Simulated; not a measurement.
# What moves the gap on the k mesh of TlCl?

```
CELL_PARAMETERS angstrom
3.83400 0.00000 0.00000
0.00000 3.83400 0.00000
0.00000 0.00000 3.83400
ATOMIC_POSITIONS crystal
Tl 0.00000 0.00000 0.00000
Cl 0.50000 0.50000 0.50000
```

Atom numbers follow the list: Tl1, Cl2.

The conventional cell has a = 3.834 Å, b = 3.834 Å, c = 3.834 Å, α = 90.00°, β = 90.00°, γ = 90.00°. Tl (atom 1) has 8 Cl at 3.32 Å as nearest neighbours. Cl (atom 2) is surrounded by 8 Tl at 3.32 Å.

The cell is COD entry 9008794, as deposited and not checked against the literature; nothing was relaxed. It is an old determination, and later ones may differ.

Theory: DFT, PBE, all-electron LAPW, scalar-relativistic.

Sampling and basis: a Γ-centred 8×8×8 k mesh, Fermi–Dirac smearing of 0.02 eV, basis error target 0.5 meV/atom, no spin polarisation.

Spin–orbit coupling is off unless a change turns it on.

Spin–orbit coupling changes the gaps of such heavy atoms strongly.

In this reference run the gap on the k mesh is 2.08 eV. Each change below is made alone, on the same k mesh, with fractional coordinates held unless an atom is moved; x, y and z are the Cartesian axes.

(1) One change shifts the gap on the k mesh by +0.43 eV. Which?
A. volume scaled by 0.96
B. no relativity
C. functional r2scan
D. spin-orbit coupling on
E. z strained by -2 % at fixed volume
F. atom 2 (Cl) moved by (0.0500, 0.0000, 0.0000) Å

Answers

(1) C. The others give: z strained by -2 % at fixed volume, -0.14 eV; spin-orbit coupling on, -0.47 eV; atom 2 (Cl) moved by (0.0500, 0.0000, 0.0000) Å, 0.00 eV; volume scaled by 0.96, -0.11 eV; no relativity, -1.62 eV.

Timing: 7 timed runs behind this (inputs of 2 atoms) needed 5.1 to 52 s of wall time each (median 11 s), on one thread (processor not recorded). The program was a development build.
